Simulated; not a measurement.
## GdP: energy against volume and a worked fit

```yaml
crystal:
  lattice:
    - [0.00000, 2.86994, 2.86994]
    - [2.86994, 0.00000, 2.86994]
    - [2.86994, 2.86994, 0.00000]
  atoms:
    - { symbol: Gd, position: [0.00000, 0.00000, 0.00000] }
    - { symbol: P, position: [0.50000, 0.50000, 0.50000] }
```

The cell comes from a database or a generator and needn't be the stable form of this composition.

The cell was scaled at fixed shape and fractions and run with an electronic-structure code, all-electron LAPW, scalar-relativistic; PBEsol, k mesh 8 × 8 × 8 on the cell of 2 atoms, fermi-dirac occupations of 0.05 eV, collinear spin, ferromagnetic start, no spin-orbit coupling. Energies are those that the program minimises, any entropy of the smearing included. For a metal such a mesh isn't converged to the digits shown. The magnetic state is the one that the start led to, which needn't be the lowest. Plain semilocal runs treat an open f shell poorly.

```tsv
V (Å³/atom)	energy over the lowest row (meV/atom)
22.2201	1.42
22.6928	0.00
23.1656	3.74
23.6384	12.15
24.1111	?
24.5839	41.21
25.0567	61.09
```

Fit the third-order Birch-Murnaghan form, give V0, B0 and B′, and predict the energy left open.

With y = (V0/V)^(2/3), E = E0 + (9 V0 B0/16) [(y - 1)³ B′ + (y - 1)² (6 - 4y)]. Least squares through the rows shown give V0 = 22.5799 Å³/atom, E0 = -0.15 meV, B0 = 85.58 GPa (1 eV/Å³ = 160.218 GPa) and B′ = 3.87, with a largest miss of 0.00 meV. At V = 24.1111 the form with these constants gives 24.77 meV; the run gave 24.77 meV an atom.

Timing: the PBEsol equation of state behind this (2 atoms in its input) took 78 s of wall time on 2 threads of Arm Neoverse V2. The host was shared, so the time is rough. The program was a development build.
